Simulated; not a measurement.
# Hafnium, hcp under LDA: testing the k-point mesh

Aim: find which k-point mesh is enough for energy and pressure. The geometry was relaxed under LDA beforehand and stays fixed; 7 values are run, from 2×2×1 to 17×17×9. Wanted are the values from which on the energy stays within 10 and 1 meV/atom, and the pressure within 0.5 GPa, of the last run. Within the series other settings stay, but some runs also write fields, which adds to their time. Spin polarisation is left out.

Method: DFT LDA, plane waves with PAW, scalar-relativistic.

## 1. The starting structure

The structure is hexagonal, space group P6_3/mmc (No. 194). The conventional cell has a = 3.118 Å, b = 3.118 Å, c = 4.948 Å, α = 90.00°, β = 90.00°, γ = 120.00°. Around Hf (site symmetry -6m2) lie 12 Hf at 3.06 to 3.12 Å.

Structure file:

```xyz
2
Lattice="3.1184 0.0000 0.0000 -1.5592 2.7006 0.0000 0.0000 0.0000 4.9475" Properties=species:S:1:pos:R:3 pbc="T T T"
Hf    0.0000    1.8004    1.2369
Hf    1.5592    0.9002    3.7107
```

## 2. Run at 2×2×1

The run at 2×2×1.

Input file input.yaml:

```yaml
crystal:
  lattice:
    - [3.1183974891, 0.0, 0.0]
    - [-1.5591987445, 2.7006114446, 0.0]
    - [0.0, 0.0, 4.9475473504]
  atoms:
    - { symbol: Hf, position: [0.3333333333, 0.6666666667, 0.25] }
    - { symbol: Hf, position: [0.6666666667, 0.3333333333, 0.75] }
hamiltonian:
  xc: lda
  pseudopotentials:
    kind: paw
    paw:
      Hf: "pseudopotentials/Hf.paw"
basis:
  ecutwfc: 420
  fft_grid_basis: typed
kpoints:
  mp_grid: { grid: [2, 2, 1], shift: [0, 0, 0] }
magnetization:
  spin_polarized: false
scf:
  occupations: { method: fermi_dirac, width: 0.1 }
  lower_state_search: "off"
output:
  stress: true
```

Started as:

```console
$ dft run input.yaml --threads 2 --pin off --max-ram 5120MiB --backend cpu --events-out ev --progress --plain --runs-dir out
```

## 3. Run at 3×3×2

The run at 3×3×2.

Edit input.yaml of step 2 so:

```diff
@@ -18,3 +18,3 @@
 kpoints:
-  mp_grid: { grid: [2, 2, 1], shift: [0, 0, 0] }
+  mp_grid: { grid: [3, 3, 2], shift: [0, 0, 0] }
 magnetization:
```

## 4. Run at 4×4×3

The run at 4×4×3.

Edit input.yaml of step 3 so:

```diff
@@ -18,3 +18,3 @@
 kpoints:
-  mp_grid: { grid: [3, 3, 2], shift: [0, 0, 0] }
+  mp_grid: { grid: [4, 4, 3], shift: [0, 0, 0] }
 magnetization:
@@ -26 +26,5 @@
   stress: true
+  write_density: true
+  write_potential: true
+  elf: true
+  volumetric_format: npy
```

## 5. Run at 6×6×3

The run at 6×6×3.

Edit input.yaml of step 4 so:

```diff
@@ -18,3 +18,3 @@
 kpoints:
-  mp_grid: { grid: [4, 4, 3], shift: [0, 0, 0] }
+  mp_grid: { grid: [6, 6, 3], shift: [0, 0, 0] }
 magnetization:
@@ -26,5 +26 @@
   stress: true
-  write_density: true
-  write_potential: true
-  elf: true
-  volumetric_format: npy
```

## 6. Run at 7×7×4

The run at 7×7×4.

Edit input.yaml of step 5 so:

```diff
@@ -18,3 +18,3 @@
 kpoints:
-  mp_grid: { grid: [6, 6, 3], shift: [0, 0, 0] }
+  mp_grid: { grid: [7, 7, 4], shift: [0, 0, 0] }
 magnetization:
```

## 7. Run at 9×9×5

The run at 9×9×5.

Edit input.yaml of step 6 so:

```diff
@@ -18,3 +18,3 @@
 kpoints:
-  mp_grid: { grid: [7, 7, 4], shift: [0, 0, 0] }
+  mp_grid: { grid: [9, 9, 5], shift: [0, 0, 0] }
 magnetization:
```

## 8. Run at 17×17×9

The run at 17×17×9.

Edit input.yaml of step 7 so:

```diff
@@ -18,3 +18,3 @@
 kpoints:
-  mp_grid: { grid: [9, 9, 5], shift: [0, 0, 0] }
+  mp_grid: { grid: [17, 17, 9], shift: [0, 0, 0] }
 magnetization:
@@ -26 +26,5 @@
   stress: true
+  write_density: true
+  write_potential: true
+  elf: true
+  volumetric_format: npy
```

(Steps that only read results are left out.)

Before running it: what results should come out? Wanted: pressure at 17×17×9.

As calculated:

```
                                           quantity                       value
       E(σ → 0) stays within 10 meV/atom of 17×17×9               from 7×7×4 on
                   E(σ → 0) stays within 1 meV/atom  not reached before 17×17×9
                      pressure stays within 0.5 GPa               from 7×7×4 on
                                pressure at 17×17×9                   -0.01 GPa
                    CPU time, dearest over cheapest                          24
energy of a separate run on a finer mesh (19×19×11)  +0.2 meV/atom from 17×17×9
```

What this shows: The far end, 2×2×1, lies -454.6 meV/atom and -5.2 GPa from the yardstick. Convergence in k is not monotonic; the energy swings about its limit. The energy has not settled to 1 meV/atom before the last mesh. A Fermi surface needs many points. A run on a finer mesh agrees with the yardstick to 1 meV/atom. The cell taken over is 7 % smaller than the measured one (22.38 Å³/atom, COD).

**Sources of the measured values.**

The Raman-active E2g phonon at Γ lies at 85 cm⁻¹ at room temperature and atmospheric pressure, measured on a plate cut from a single crystal of 99.8% purity [1]. The source finds it close to the TO mode energy from neutron scattering [1].

For metallic hafnium, XPS with Al Kα radiation places the 4f7/2 level at 14.35 ± 0.05 eV, referenced to Ag 3d5/2 at 368.27 eV; the same paper quotes an earlier 14.31 eV [4]. A Hf(0001) substrate beneath a HfTe₅ film, measured with synchrotron light, gives 14.29 eV for 4f7/2 and 15.96 eV for 4f5/2 [3], a splitting of 1.67 eV. A calculation without spin-orbit coupling yields a single 4f level, to be compared with the weighted mean of this doublet, about 0.7 eV deeper than 4f7/2.

The superconducting transition temperature at atmospheric pressure is 0.128 K, quoted from earlier work [1]. In evaporated films on silicon, resistance appears on heating at 87 mK (60 nm) and 140 mK (97 nm) for a 99.95% source, and at 111 mK (100 nm) for a 99.9% source [2]. A 100 nm film on sapphire from the latter source gives 125 mK, and a 115 nm film on silicon has a critical temperature of 166.5 mK [2].

Two earlier X-ray diffraction experiments put the onset of the α to ω transition on compression at 45.8 GPa and, at room temperature, above 50.6 GPa [1]. Nonhydrostatic stress has been proposed as affecting the lower value [1]. Both show wide hysteresis [1], so neither onset is an equilibrium pressure.

The room-temperature resistivities, 6.7 × 10⁻⁷ Ω m for the 60 nm film and 6.9 × 10⁻⁷ Ω m for the 115 nm film [2], are doubtful as values for hafnium itself, being about twice the usual bulk figure. The normal-state resistivity of the thicker film at 20 mK is still about half its room-temperature value [2], a sign of strong defect or impurity scattering.

Sources

[1] "Phonon mode softening and elastic properties of hafnium under pressure" (2018, arXiv:1802.07531)
[2] "Investigation of Hafnium Thin Films for Design of TES Microcalorimeters" (2023, doi:10.3390/ma17010222)
[3] "Spontaneous Formation of a Superconductor-Topological Insulator-Normal Metal Layered Heterostructure" (2020, arXiv:2004.02742)
[4] "Hafnium silicide formation on Si(001)" (2002, arXiv:cond-mat/0202360)

Run times: 8 timed runs behind this (inputs of 2 atoms) took 0.32 to 7.9 s of wall time each (median 0.66 s), on 2 threads of Arm Neoverse V2. The hosts were shared, so the times are rough. The program was a development build.
